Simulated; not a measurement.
**La, one cell by several methods**

```xyz
1
Lattice="-2.1238 2.1238 2.1238 2.1238 -2.1238 2.1238 2.1238 2.1238 -2.1238" Properties=species:S:1:pos:R:3 pbc="T T T"
La    0.0000    0.0000    0.0000
```

The cell is the one relaxed in the Materials Project (mp-10023), not relaxed further here; entries there can be hypothetical.

No spin–orbit coupling, which matters for the heavy atoms here.

Levels of theory: DFT, r2SCAN, PAW with the program's default frozen-core files, scalar-relativistic; DFT, r2SCAN, all-electron LAPW, scalar-relativistic.

For PAW: a Γ-centred 11×11×11 k mesh, Fermi–Dirac smearing of 0.03 eV, cutoff 500 eV, no spin polarisation; the PAW files were made with PBE, and the program remakes their frozen cores for this functional. LAPW targets a basis error of 0.5 meV/atom. The runs share mesh, smearing and spin set-up. Plane-wave (PAW) pressures include the program's estimate of the Pulay term.

Stress and pressure are positive in compression.

Levels count from the Fermi level.

| quantity | PAW | LAPW |
| --- | --- | --- |
| pressure (GPa) | 0.08 | 0.10 |
| highest filled level at H (eV) | -2.055 | -2.056 |
| lowest empty level at H (eV) | 1.895 | 1.943 |
| highest filled level at P (eV) | -17.387 | -17.383 |
| lowest empty level at P (eV) | 0.390 | 0.389 |
| highest filled level at Γ (eV) | -3.380 | -3.380 |
| lowest empty level at Γ (eV) | 1.665 | 1.662 |

PAW's pressure differs from the LAPW value by -0.02 GPa.

Cost: of two timed runs behind this, the shorter needed 4.7 s of wall time and the longer 6.4 s, on one thread of Intel Xeon Platinum 8488C (Sapphire Rapids). Launch command: `dft run input.yaml --threads 1 --pin off --max-ram 2048MiB --backend cpu --events-out ev --progress --plain --runs-dir out`. The hosts were shared, and the program was a development build.
